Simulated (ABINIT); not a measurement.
# SnS2 (P1) in ABINIT: convergence with k mesh

Aim: find how far k mesh must go before the results for SnS2 settle, at LDA. This setting moves, with any that are tied to it; all else stays.

Program: ABINIT 10.8.3 (patched build). These are calculated values, not measurements. Logs are shortened: lines on timing, memory, paths and dates and some standing lists are left out, and cuts for length are marked. The log counts tension as positive stress, the text compression.

### 1 The cell of the first run

The typed cell holds 6 atoms: a = 3.676 Å, b = 3.676 Å, c = 12.339 Å, α = 90.00°, β = 90.00°, γ = 120.00°.

The cell comes from a database or a generator and needn't be the stable form of this composition.

The cell isn't the ideal one: atoms moved at random, drawn with an rms of 0.05 Å.

### 2 With k mesh 1 × 1 × 1

run.abi reads:

```
# Pseudopotentials
pp_dirpath "./"
pseudos "Sn.LDA_PW-JTH_sp.xml, S.LDA_PW-JTH.xml"

# Structure
acell 3.6758468805 3.6758468804 12.33894862 Angstrom
rprim
     1.0000000000     0.0000000000     0.0000000000
    -0.5000000000     0.8660254038     0.0000000000
     0.0000000000     0.0000000000     1.0000000000
ntypat 2
znucl 50 16
natom 6
typat 1 1 2 2 2 2
xred
     0.6468630000     0.3232870000     0.1255640000
     0.3284990000     0.6617020000     0.6229340000
    -0.0110140000    -0.0169660000     0.5095440000
    -0.0059920000    -0.0179620000     0.0045970000
     0.3394310000     0.6660380000     0.2432130000
     0.6716550000     0.3393340000     0.7453850000
chkprim 0
chksymtnons 0
tolsym 1.0e-6

# Plane-wave basis
ecut 544.227725 eV
pawecutdg 40.0

# k points
kptopt 1
ngkpt 1 1 1
nshiftk 1
shiftk 0.0 0.0 0.0

# Exchange and correlation
ixc 7

# Bands and occupations
nband 20
occopt 7
tsmear 0.1 eV

# SCF cycle
nstep 100
tolvrs 1.0e-9

# Output
iomode 3
prtwf 0
prtden 0
prteig 0
prtebands 0
enunit 1
```

Potentials or basis: JTH PAW LDA v2.0 sp.

On the command line:

```
> abinit run.abi > log 2>&1
```

run.abo:

```text
.Version 10.8.3 of ABINIT
 Symmetries : space group P1 (#  1); Bravais aP (primitive triclinic)
================================================================================
 Values of the parameters that define the memory need of the present run
     intxc =       0    ionmov =       0      iscf =      17    lmnmax =      13
     lnmax =       5     mgfft =      96  mpssoang =       3    mqgrid =    6639
     natom =       6  nloc_mem =       2    nspden =       1   nspinor =       1
    nsppol =       1      nsym =       1    n1xccc =       1    ntypat =       2
    occopt =       7   xclevel =       1
       mpw =        2073          nfft =       86400          nkpt =           1
 PAW method is used; the additional fine FFT grid is defined by:
   mgfftf=       135    nfftf =    216000
================================================================================
================================================================================

--------------------------------------------------------------------------------
------------- Echo of variables that govern the present computation ------------
--------------------------------------------------------------------------------
 -outvars: echo values of preprocessed input variables --------
            acell      6.9463438849E+00  6.9463438847E+00  2.3317233573E+01 Bohr
              amu      1.18710000E+02  3.20660000E+01
          chkprim           0
      chksymtnons           0
             ecut      2.00000000E+01 Hartree
           enunit           1
              ixc           7
         kptrlatt        1    0    0      0    1    0      0    0    1
          kptrlen      6.94634388E+00
            natom           6
            nband          20
            ngfft          30      30      96
          ngfftdg          40      40     135
             nkpt           1
            nstep         100
             nsym           1
           ntypat           2
           occopt           7
        pawecutdg      4.00000000E+01 Hartree
           prtden           0
        prtebands           0
           prteig           0
            prtwf           0
            rprim      1.0000000000E+00  0.0000000000E+00  0.0000000000E+00
                      -5.0000000000E-01  8.6602540380E-01  0.0000000000E+00
                       0.0000000000E+00  0.0000000000E+00  1.0000000000E+00
          spgroup           1
           tolsym      1.00000000E-06
           tolvrs      1.00000000E-09
           tsmear      3.67493222E-03 Hartree
            typat      1  1  2  2  2  2
           useylm           1
           xangst      1.7835925854E+00  1.0291443287E+00  1.5493277445E+00
                      -8.6455918299E-03  2.1064467814E+00  7.6863506197E+00
                      -9.3035684554E-03 -5.4009170431E-02  6.2872372356E+00
                       1.0987106325E-02 -5.7179813703E-02  5.6722146806E-02
                       2.3569530231E-02  2.1202499031E+00  3.0009927107E+00
                       1.8452310239E+00  1.0802279759E+00  9.1972672171E+00
            xcart      3.3705015067E+00  1.9448009253E+00  2.9278051164E+00
                      -1.6337800755E-02  3.9806075156E+00  1.4525097579E+01
[... 209 lines left out ...]
    3      0.06564400662332     0.36777737284090    -1.03511797222815
    4     -0.02033552983676     0.21146436472027    -0.29321914965669
    5     -0.15744901620519    -0.21619370176246     0.66401815690275
    6     -0.08999193185008    -0.31479436982884     0.04394796735236
 frms,max,avg= 4.1600675E-01 1.0351180E+00  -2.461E-04 -2.836E-04 -2.971E-03 e/A
 length scales=  6.946343884917  6.946343884728 23.317233573448 bohr
              =  3.675846880500  3.675846880400 12.338948620000 angstroms
 Fermi (or HOMO) energy (eV) =   3.42794   Average Vxc (eV)=  -9.44524
 Eigenvalues (   eV  ) for nkpt=   1  k points:
 kpt#   1, nband= 20, wtk=  1.00000, kpt=  0.0000  0.0000  0.0000 (reduced coord)
 -11.18548  -11.06270   -8.92146   -8.68688   -2.97229   -2.17492    0.95019    1.93376
   2.04863    2.16694    2.27216    2.58984    2.67322    2.70787    2.73433    2.79732
   3.97540    4.94140    5.59642    5.64516

--- !EnergyTerms
iteration_state     : {dtset: 1, }
comment             : Components of total free energy in Hartree
kinetic             :  2.18617940452265E+01
hartree             :  8.29826670582075E+00
xc                  : -2.32836295269715E+01
Ewald energy        : -4.26975102273316E+01
psp_core            :  2.12702695906507E+00
local_psp           : -2.90065122042030E+01
PAW spherical_terms :  1.47636680160357E+01
internal            : -4.79368962323581E+01
'-kT*entropy'       : -2.10560100625874E-16
total_energy        : -4.79368962323581E+01
total_energy_eV     : -1.30442939881221E+03
...

--- !EnergyTermsDC
iteration_state     : {dtset: 1, }
comment             : '"Double-counting" decomposition of free energy'
band_energy         : -1.62648638863375E+00
Ewald energy        : -4.26975102273316E+01
psp_core            :  2.12702695906507E+00
xc_dc               : -1.25378992620351E+01
PAW spherical_terms :  6.79797325760529E+00
internal            : -4.79368956613301E+01
'-kT*entropy'       : -2.10560100625874E-16
total_energy_dc     : -4.79368956613301E+01
total_energy_dc_eV  : -1.30442938327374E+03
...

--- !EnergyTermsWithPAWCore
iteration_state     : {dtset: 1, }
comment             : 'Components of total free energy, including PAW core contributions'
Total energy        : -1.39351913926826E+04
Total energy DC     : -1.39351913921116E+04
Total energy (eV)   : -3.79195875397957E+05
Total energy DC (eV): -3.79195875382418E+05
...

 Cartesian components of stress tensor (hartree/bohr^3)
  sigma(1 1)= -1.32837919E-03  sigma(3 2)=  5.94491815E-05
  sigma(2 2)= -1.31223908E-03  sigma(3 1)=  1.57009447E-05
  sigma(3 3)= -2.58970280E-04  sigma(2 1)= -8.33747541E-07

-Cartesian components of stress tensor (GPa)         [Pressure=  2.8436E+01 GPa]
- sigma(1 1)= -3.90822651E+01  sigma(3 2)=  1.74905531E+00
- sigma(2 2)= -3.86074066E+01  sigma(3 1)=  4.61937740E-01
- sigma(3 3)= -7.61916870E+00  sigma(2 1)= -2.45296995E-02

== END DATASET(S) ==============================================================
================================================================================

 -outvars: echo values of variables after computation  --------
            acell      6.9463438849E+00  6.9463438847E+00  2.3317233573E+01 Bohr
           etotal     -4.7936895661E+01
            fcart      3.4725941234E-03  1.1681039852E-04 -7.1826980000E-03
                       4.5825659990E-04 -1.0551947985E-03  1.9246993110E-02
                       1.2765726817E-03  7.1521311888E-03 -2.0129839626E-02
                      -3.9546309242E-04  4.1123271575E-03 -5.7022045952E-03
                      -3.0618958713E-03 -4.2042981200E-03  1.2913097218E-02
                      -1.7500644413E-03 -6.1217758263E-03  8.5465189323E-04
            rprim      1.0000000000E+00  0.0000000000E+00  0.0000000000E+00
                      -5.0000000000E-01  8.6602540380E-01  0.0000000000E+00
                       0.0000000000E+00  0.0000000000E+00  1.0000000000E+00
           strten     -1.3283791891E-03 -1.3122390780E-03 -2.5897028030E-04
                       5.9449181489E-05  1.5700944665E-05 -8.3374754093E-07
           xangst      1.7835925854E+00  1.0291443287E+00  1.5493277445E+00
                      -8.6455918299E-03  2.1064467814E+00  7.6863506197E+00
                      -9.3035684554E-03 -5.4009170431E-02  6.2872372356E+00
                       1.0987106325E-02 -5.7179813703E-02  5.6722146806E-02
                       2.3569530231E-02  2.1202499031E+00  3.0009927107E+00
                       1.8452310239E+00  1.0802279759E+00  9.1972672171E+00
             xred      6.4686300000E-01  3.2328700000E-01  1.2556400000E-01
                       3.2849900000E-01  6.6170200000E-01  6.2293400000E-01
                      -1.1014000000E-02 -1.6966000000E-02  5.0954400000E-01
                      -5.9920000000E-03 -1.7962000000E-02  4.5970000000E-03
                       3.3943100000E-01  6.6603800000E-01  2.4321300000E-01
                       6.7165500000E-01  3.3933400000E-01  7.4538500000E-01
 Calculation completed.
```

Wall time 6.4 s (1 thread of Intel Xeon 6975P-C (Granite Rapids), shared host); peak memory 0.12 GiB.

What came out:

| Item | Value |
| --- | --- |
| Free energy | -1304.4294 eV |
| Pressure | 28.4 GPa |
| Largest force | 1.100 eV/Å |
| Band gap on the k mesh | 1.18 eV, direct |
| Valence electrons inside the program's atomic spheres | Sn 2.46, 2.48; S 3.73, 3.70, 3.71 |

### 3 With k mesh 2 × 2 × 1

Changes to run.abi since step 2:

```diff
@@ -31,3 +31,3 @@
 kptopt 1
-ngkpt 1 1 1
+ngkpt 2 2 1
 nshiftk 1
```

Potentials or basis: JTH PAW LDA v2.0 sp.

On the command line:

```
> abinit run.abi > log 2>&1
```

Wall time 8.8 s (1 thread of Intel Xeon 6975P-C (Granite Rapids), shared host); peak memory 0.12 GiB.

It converged, with:

```
Free energy                                           : -1327.2336 eV
Pressure                                              : 3.5 GPa
Largest force                                         : 1.003 eV/Å
Band gap on the k mesh                                : 1.07 eV, indirect (least direct gap 1.27 eV)
Valence electrons inside the program's atomic spheres : Sn 2.53, 2.56; S 3.60, 3.57, 3.58
```

### 4 With k mesh 3 × 3 × 1

Changes to run.abi since step 3:

```diff
@@ -31,3 +31,3 @@
 kptopt 1
-ngkpt 2 2 1
+ngkpt 3 3 1
 nshiftk 1
```

On the command line:

```
> abinit run.abi > log 2>&1
```

It took 13 s on 1 thread of Intel Xeon 6975P-C (Granite Rapids), shared host; peak memory 0.13 GiB.

The run converged. Its results:

- Free energy: -1330.0754 eV
- Pressure: -0.5 GPa
- Largest force: 1.037 eV/Å
- Band gap on the k mesh: 1.68 eV, direct
- Valence electrons inside the program's atomic spheres: Sn 2.54, 2.57; S 3.57, 3.54, 3.55

### 5 With k mesh 4 × 4 × 1

Changes to run.abi since step 4:

```diff
@@ -31,3 +31,3 @@
 kptopt 1
-ngkpt 3 3 1
+ngkpt 4 4 1
 nshiftk 1
```

On the command line:

```
> abinit run.abi > log 2>&1
```

Run time: 28 s. Hardware: 1 thread of Intel Xeon 6975P-C (Granite Rapids), shared host; peak memory 0.14 GiB.

It converged, with:

- Free energy: -1330.5919 eV
- Pressure: -1.3 GPa
- Largest force: 1.056 eV/Å
- Band gap on the k mesh: 1.16 eV, indirect (least direct gap 1.38 eV)
- Valence electrons inside the program's atomic spheres: Sn 2.54, 2.57; S 3.56, 3.53, 3.54

### 6 With k mesh 4 × 4 × 2

Changes to run.abi since step 5:

```diff
@@ -31,3 +31,3 @@
 kptopt 1
-ngkpt 4 4 1
+ngkpt 4 4 2
 nshiftk 1
```

Potentials or basis: JTH PAW LDA v2.0 sp.

On the command line:

```
> abinit run.abi > log 2>&1
```

Run time: 52 s. Hardware: 1 thread of Intel Xeon 6975P-C (Granite Rapids), shared host; peak memory 0.16 GiB.

The run converged. Its results:

- Free energy: -1330.6262 eV
- Pressure: -1.4 GPa
- Largest force: 1.064 eV/Å
- Band gap on the k mesh: 1.17 eV, indirect (least direct gap 1.38 eV)
- Valence electrons inside the program's atomic spheres: Sn 2.54, 2.57; S 3.56, 3.53, 3.54

### 7 With k mesh 5 × 5 × 2

Changes to run.abi since step 6:

```diff
@@ -31,3 +31,3 @@
 kptopt 1
-ngkpt 4 4 2
+ngkpt 5 5 2
 nshiftk 1
```

On the command line:

```
> abinit run.abi > log 2>&1
```

It took 1.7 min on 1 thread of Intel Xeon 6975P-C (Granite Rapids), shared host; peak memory 0.18 GiB.

Results (log left out):

```
Free energy                                           : -1330.7427 eV
Pressure                                              : -1.6 GPa
Largest force                                         : 1.066 eV/Å
Band gap on the k mesh                                : 1.36 eV, indirect (least direct gap 1.56 eV)
Valence electrons inside the program's atomic spheres : Sn 2.54, 2.57; S 3.56, 3.53, 3.54
```

### 8 With k mesh 6 × 6 × 2

Changes to run.abi since step 7:

```diff
@@ -31,3 +31,3 @@
 kptopt 1
-ngkpt 5 5 2
+ngkpt 6 6 2
 nshiftk 1
```

On the command line:

```
> abinit run.abi > log 2>&1
```

Wall time 99 s (1 thread of Intel Xeon 6975P-C (Granite Rapids), shared host); peak memory 0.21 GiB.

The run converged. Its results:

```yaml
Free_energy: -1330.7729 eV
Pressure: -1.6 GPa
Largest_force: 1.068 eV/Å
Band_gap_on_the_k_mesh: 1.14 eV, indirect (least direct gap 1.39 eV)
Valence_electrons_inside_the_program's_atomic_spheres: Sn 2.55, 2.57; S 3.56, 3.53, 3.54
```

### 9 With k mesh 8 × 8 × 2

Changes to run.abi since step 8:

```diff
@@ -31,3 +31,3 @@
 kptopt 1
-ngkpt 6 6 2
+ngkpt 8 8 2
 nshiftk 1
```

Potentials or basis: JTH PAW LDA v2.0 sp.

On the command line:

```
> abinit run.abi > log 2>&1
```

It took 3.5 min on 1 thread of Intel Xeon 6975P-C (Granite Rapids), shared host; peak memory 0.28 GiB.

It converged, with:

* Free energy: -1330.7849 eV
* Pressure: -1.7 GPa
* Largest force: 1.069 eV/Å
* Band gap on the k mesh: 1.13 eV, indirect (least direct gap 1.39 eV)
* Valence electrons inside the program's atomic spheres: Sn 2.55, 2.57; S 3.56, 3.53, 3.54

### 10 With k mesh 9 × 9 × 3

Changes to run.abi since step 9:

```diff
@@ -31,3 +31,3 @@
 kptopt 1
-ngkpt 8 8 2
+ngkpt 9 9 3
 nshiftk 1
```

On the command line:

```
> abinit run.abi > log 2>&1
```

Wall time 6.1 min (1 thread of Intel Xeon 6975P-C (Granite Rapids), shared host); peak memory 0.42 GiB.

The run converged. Its results:

```yaml
Free_energy: -1330.7862 eV
Pressure: -1.7 GPa
Largest_force: 1.069 eV/Å
Band_gap_on_the_k_mesh: 1.21 eV, indirect (least direct gap 1.45 eV)
Valence_electrons_inside_the_program's_atomic_spheres: Sn 2.55, 2.57; S 3.56, 3.53, 3.54
```

### 11 Result

```
   k mesh  energy less the tightest run, at zero smearing (meV/atom)  pressure (GPa)  largest force (eV/Å)  gap on the mesh (eV)  SCF cycles  CPU time (s)  peak memory (GiB)
1 × 1 × 1                                                    4392.80           28.44                 1.100                 1.178          38           6.3               0.12
2 × 2 × 1                                                     592.10            3.46                 1.003                 1.070          19           8.8               0.12
3 × 3 × 1                                                     118.47           -0.55                 1.037                 1.676          15            13               0.13
4 × 4 × 1                                                      32.38           -1.34                 1.056                 1.164          22            28               0.14
4 × 4 × 2                                                      26.66           -1.36                 1.064                 1.168          21            52               0.16
5 × 5 × 2                                                       7.26           -1.59                 1.066                 1.357          28           100               0.18
6 × 6 × 2                                                       2.22           -1.65                 1.068                 1.136          18            99               0.21
8 × 8 × 2                                                       0.21           -1.67                 1.069                 1.135          22           210               0.28
9 × 9 × 3                                                       0.00           -1.68                 1.069                 1.206          21           370               0.42
```

Against the tightest run, the energy stays within 1 meV/atom from 8 × 8 × 2 on; the pressure stays within 0.1 GPa from 5 × 5 × 2 on; the largest force stays within 0.005 eV/Å from 5 × 5 × 2 on. Not settled before the last step: the gap on the mesh (to 0.01 eV). Meshes of other sizes hit other points, so gaps and Fermi surfaces needn't settle smoothly. The tightest run that finished is the yardstick and may itself not be fully converged.

Caveats: spin-orbit coupling is left out, which moves the levels of the heavy elements; this set keeps more shells in the core, which shifts pressures and gaps; an odd mesh through Γ misses points on the zone boundary, where band edges often lie.
